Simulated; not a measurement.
Input and command of a calculation (plane waves; scalar-relativistic PAW potentials unless the input names others):

```yaml
crystal:
  lattice:
    - [4.3093219283, 0.0, 0.0]
    - [-2.1546609642, 3.731982263, 0.0]
    - [0.0, 0.0, 7.0680313795]
  atoms:
    - { symbol: cd, position: [0.3333333333, 0.6666666667, 0.0005574542] }
    - { symbol: Cd, position: [0.6666666667, 0.3333333333, 0.5005574542] }
    - { symbol: Te, position: [0.3333333333, 0.6666666667, 0.3744425458] }
    - { symbol: Te, position: [0.6666666667, 0.3333333333, 0.8744425458] }
basis:
  ecutwfc: 420
kpoints:
  mp_grid: { grid: [6, 6, 4] }
hamiltonian:
  xc: pbesol
scf:
  occupations: { method: gaussian, width: 0.02 }
  max_iter: 80
output:
  forces: true
  eigenvalues: true
  stress: true
relax:
  adjacent_minimum: "off"
  f_tol: 0.008
  max_steps: 40
```

```bash
dft run input.yaml --threads 1 --pin off --max-ram 2560MiB --backend cpu --events-out ev --progress --plain --runs-dir out
```

Question: What will the program do with this input?

Answer: The program refuses it, because of an unknown element (crystal.atoms[0].symbol: "Cd" → "cd"). With the sound run's settings it is accepted.

Abridged log:
```
Error: YAML parse error: error: line 7 column 17: `cd` is not an element symbol (H … Og, case-exact)
 --> <input>:7:17
  |
5 |     - [0.0, 0.0, 7.0680313795]
6 |   atoms:
7 |     - { symbol: cd, position: [0.3333333333, 0.6666666667, 0.0005574542] }
  |                 ^ `cd` is not an element symbol (H … Og, case-exact)
8 |     - { symbol: Cd, position: [0.6666666667, 0.3333333333, 0.5005574542] }
9 |     - { symbol: Te, position: [0.3333333333, 0.6666666667, 0.3744425458] }
  |
```